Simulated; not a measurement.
Input and command of a plane-wave DFT calculation:

```yaml
crystal:
  lattice:
    - [2.535, -2.535, 0.0]
    - [2.535, 0.0, -2.535]
    - [5.6473502692, 5.6473502692, 5.6473502692]
  atoms:
    - { symbol: Zr, position: [0.6666666667, 0.6666666667, 0.1496426571] }
    - { symbol: Zr, position: [0.0, 0.0, 0.7481534345] }
    - { symbol: Zr, position: [0.3333333333, 0.3333333333, 0.4488980458] }
    - { symbol: O, position: [0.6666666667, 0.6666666667, 0.3740841987] }
    - { symbol: O, position: [1.0, 0.0, 0.0748288099] }
    - { symbol: O, position: [0.3333333333, 0.3333333333, 0.6733395874] }
    - { symbol: O, position: [0.6666666667, 0.6666666667, 0.8229672817] }
    - { symbol: O, position: [1.0, 1.0, 0.523711893] }
    - { symbol: O, position: [0.3333333333, 0.3333333333, 0.2244565043] }
basis:
  ecutwfc: 500
kpoints:
  mp_grid: { grid: [7, 7, 3] }
hamiltonian:
  xc: r2scan
scf:
  occupations: { method: gaussian, width: 0.05 }
output:
  forces: true
  stress: true
  eigenvalues: true
  write_density: true
  write_potential: true
  elf: true
  volumetric_format: npy
```

```bash
dft run input.yaml --threads 2 --pin off --max-ram 5120MiB --backend cpu --events-out ev --progress --plain --runs-dir out
```

Processor: Oxide Virtual Turin-like Processor (Zen 5), 2 threads, on a host shared with other jobs.

How long does it run, and how much memory does it take?

About 7.8 s on 2 threads of Oxide Virtual Turin-like Processor (Zen 5) (shared host), peak memory 0.7 GiB. It solves 45 bands at 20 k points (the mesh reduced by symmetry) with about 2807 plane waves, in 9 SCF iterations.
